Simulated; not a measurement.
**InP: one input, then a changed one**

The cell is COD entry 1010146, as deposited and not checked against the literature; nothing was relaxed. It is an old determination, and later ones may differ. The listed cell was then made from it by scaling, straining or moving an atom.

First run: DFT, PBE, all-electron LAPW, scalar-relativistic.

Command: `dft run input.yaml --threads 1 --pin off --max-ram 2048MiB --backend cpu --events-out ev --progress --plain --runs-dir out` The run took 60 s on 1 thread of Arm Neoverse V2, with other jobs on the host, peak memory 0.55 GiB.

```yaml
crystal:
  lattice:
    - [-0.0439575, 2.90852125, 2.90852125]
    - [2.90852125, -0.0439575, 2.90852125]
    - [2.90852125, 2.90852125, -0.0439575]
  atoms:
    - { symbol: In, position: [0.0, 0.0, 0.0] }
    - { symbol: P, position: [0.75, 0.75, 0.75] }
kpoints:
  mp_grid: { grid: [11, 11, 11] }
scf:
  occupations: { method: fermi_dirac, width: 0.03 }
hamiltonian:
  xc: pbe
  pseudopotentials: { kind: all_electron, lapw: { basis_error: 0.00025 } }
output:
  forces: true
  stress: true
  eigenvalues: true
```

Result: converged; pressure 3.41 GPa; largest force 0.247 eV/Å; gap on the k mesh 0.67 eV (the mesh can miss the band edges); 7 SCF iterations.

No spin–orbit coupling, which matters for the heavy atoms here.

The input is then changed:

```diff
@@ -14,4 +14,5 @@
   xc: pbe
   pseudopotentials: { kind: all_electron, lapw: { basis_error: 0.00025 } }
+  dispersion: d3bj
 output:
   forces: true
```

Q: Predict the outcome of the changed run.

A: It converged; pressure 1.20 GPa; largest force 0.248 eV/Å; gap on the k mesh 0.67 eV (the mesh can miss the band edges); 7 SCF iterations.
